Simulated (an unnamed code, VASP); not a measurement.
**AlP: VASP beside the unnamed code**

```xyz
4
Lattice="3.8342 0.0000 0.0000 -1.9171 3.3205 0.0000 0.0000 0.0000 6.2980" Properties=species:S:1:pos:R:3 pbc="T T T"
Al    0.0000    2.2137    0.0009
Al    1.9171    1.1068    3.1499
P     0.0000    2.2137    2.3608
P     1.9171    1.1068    5.5098
```

Alike in both runs: functional LDA; k mesh 9 × 9 × 4; occupations gaussian, width 0.02 eV; no spin polarisation.

The unnamed code relaxed the structure, and its values are those at the end. VASP's run is a single point on that final structure, the one shown.

|  | VASP | unnamed code |
| --- | --- | --- |
| version | VASP 6.6.1 | unnamed code |
| potentials or method | VASP PAW LDA potentials, release 64 (Al, P) | scalar-relativistic, plane waves, PAW |
| plane-wave cutoff (eV) | 520 | 420 |
| valence electrons in the cell | 16 | 16 |

```tsv
	VASP	unnamed code	unnamed code less VASP
gap on the k mesh at the Fermi level (eV)	1.82	1.83	+0.004
least direct gap on the mesh (eV)	2.34	2.34	-0.004
pressure (GPa)	0.1	0.0	-0.05
```

Caveats: an odd mesh through Γ misses points on the zone boundary, where band edges often lie.

Cost of the runs:

- unnamed code: 16 s of wall time on 1 thread of an Intel Xeon Platinum 8488C (Sapphire Rapids), started by `dft run input.yaml --threads 1 --pin off --max-ram 2560MiB --backend cpu --events-out ev --progress --plain --runs-dir out`.

Each run was timed once on a host shared with other jobs, which can slow it. The unnamed code's time covers its whole relaxation, of 4 steps. The unnamed code was a development build. These times show the scale of the cost.
